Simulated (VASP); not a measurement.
Here is a VASP 6.6.1 calculation.

The input POSCAR:

```
VO2
1.0
    5.4364849039      0.0000000000      0.0000000000
    0.0000000000      4.5049560000      0.0000000000
   -2.0368015928      0.0000000000      5.0376292691
V O
4 8
Direct
    0.2491670000      0.0042160000      0.2451840000
    0.7508330000      0.5042160000      0.2548160000
    0.7508330000      0.9957840000      0.7548160000
    0.2491670000      0.4957840000      0.7451840000
    0.4008060000      0.2986290000      0.1009500000
    0.5991940000      0.7986290000      0.3990500000
    0.5991940000      0.7013710000      0.8990500000
    0.4008060000      0.2013710000      0.6009500000
    0.1001550000      0.7983150000      0.9009400000
    0.8998450000      0.2983150000      0.5990600000
    0.8998450000      0.2016850000      0.0990600000
    0.1001550000      0.7016850000      0.4009400000
```

INCAR.step1

```
  PREC = Accurate
  ENCUT = 520
  EDIFF = 1E-6
  ISMEAR = -1
  SIGMA = 0.05
  LREAL = F
  LASPH = T
  NELM = 100
  ALGO = Normal
  ISIF = 2
  LWAVE = F
  LCHARG = T
  ISPIN = 2
  MAGMOM = 2 2 2 2 0 0 0 0 0 0 0 0
  LORBIT = 11
  LMAXMIX = 4
  GGA = CA
```

KPOINTS.step1

```
Automatic mesh
0
Gamma
  5 6 5
```

INCAR.step2

```
  PREC = Accurate
  ENCUT = 520
  EDIFF = 1E-6
  ISMEAR = 0
  SIGMA = 0.05
  LREAL = F
  LASPH = T
  NELM = 100
  ALGO = Normal
  ISIF = 2
  LWAVE = F
  LCHARG = F
  ISPIN = 2
  MAGMOM = 2 2 2 2 0 0 0 0 0 0 0 0
  LORBIT = 11
  LMAXMIX = 4
  GGA = CA
  ICHARG = 11
```

KPOINTS.step2

```
path GYHCEM1AXH1,MDZ,YD
10
line-mode
reciprocal
 0.0000000000  0.0000000000  0.0000000000  G
-0.5000000000  0.0000000000  0.0000000000  Y

-0.5000000000  0.0000000000  0.0000000000  Y
-0.6364284002  0.0000000000  0.3637863938  H

-0.6364284002  0.0000000000  0.3637863938  H
-0.5000000000  0.0000000000  0.5000000000  C

-0.5000000000  0.0000000000  0.5000000000  C
-0.5000000000 -0.5000000000  0.5000000000  E

-0.5000000000 -0.5000000000  0.5000000000  E
-0.3635715998 -0.5000000000  0.6362136062  M1

-0.3635715998 -0.5000000000  0.6362136062  M1
 0.0000000000 -0.5000000000  0.5000000000  A

 0.0000000000 -0.5000000000  0.5000000000  A
 0.0000000000  0.0000000000  0.5000000000  X

 0.0000000000  0.0000000000  0.5000000000  X
-0.3635715998  0.0000000000  0.6362136062  H1

-0.6364284002 -0.5000000000  0.3637863938  M
-0.5000000000 -0.5000000000  0.0000000000  D

-0.5000000000 -0.5000000000  0.0000000000  D
 0.0000000000 -0.5000000000  0.0000000000  Z

-0.5000000000  0.0000000000  0.0000000000  Y
-0.5000000000 -0.5000000000  0.0000000000  D
```

Potentials or basis: VASP PAW LDA potentials, release 64 (V_sv, O).

Launch:

```sh
$ cat potpaw_LDA.64/V_sv/POTCAR potpaw_LDA.64/O/POTCAR > POTCAR
$ cp INCAR.step1 INCAR
$ cp KPOINTS.step1 KPOINTS
$ mpirun -np 1 vasp_std > vasp.out
$ cp INCAR.step2 INCAR
$ cp KPOINTS.step2 KPOINTS
$ mpirun -np 1 vasp_std > vasp.out
```

(1) Predict the band gap along the path.

(2) Estimate the net moment.

## Answers

(1) none (metal or under the smearing width).

(2) 4.00 μB per cell.

Caveat: semilocal functionals often make such compounds metallic where correlation or magnetic order opens a gap, which also shifts bond lengths.

Run time: the LDA band structure behind this (12 atoms in its input) took 31 min of wall time on one MPI rank of Intel Xeon Platinum 8375C (Ice Lake). The host was shared with other jobs.
